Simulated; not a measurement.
Input and command of a calculation (plane waves; scalar-relativistic PAW potentials unless the input names others):

```yaml
crystal:
  lattice:
    - [3.8619595478, 0.0, 0.0]
    - [0.0, 3.8619595478, 0.0]
    - [0.0, 0.0, 5.6670599335]
  atoms:
    - { symbol: Xx, position: [0.5, 0.5, 0.5] }
    - { symbol: Ga, position: [0.0, 0.0, 0.0] }
    - { symbol: P, position: [0.0, 0.5, 0.250854812] }
    - { symbol: P, position: [0.5, 0.0, 0.749145188] }
basis:
  ecutwfc: 420
kpoints:
  mp_grid: { grid: [8, 8, 6] }
hamiltonian:
  xc: pbe
scf:
  occupations: { method: gaussian, width: 0.02 }
  max_iter: 80
output:
  forces: true
  eigenvalues: true
  stress: true
```

```bash
dft run input.yaml --threads 1 --pin off --max-ram 2560MiB --backend cpu --events-out ev --progress --plain --runs-dir out
```

Task: What will the program do with this input?

Result: The program refuses it, because of an unknown element (crystal.atoms[0].symbol: "Al" → "Xx"). With the sound run's settings it is accepted.

Abridged log:
```
Error: YAML parse error: error: line 7 column 17: `Xx` is not an element symbol (H … Og, case-exact)
 --> <input>:7:17
  |
5 |     - [0.0, 0.0, 5.6670599335]
6 |   atoms:
7 |     - { symbol: Xx, position: [0.5, 0.5, 0.5] }
  |                 ^ `Xx` is not an element symbol (H … Og, case-exact)
8 |     - { symbol: Ga, position: [0.0, 0.0, 0.0] }
9 |     - { symbol: P, position: [0.0, 0.5, 0.250854812] }
  |
```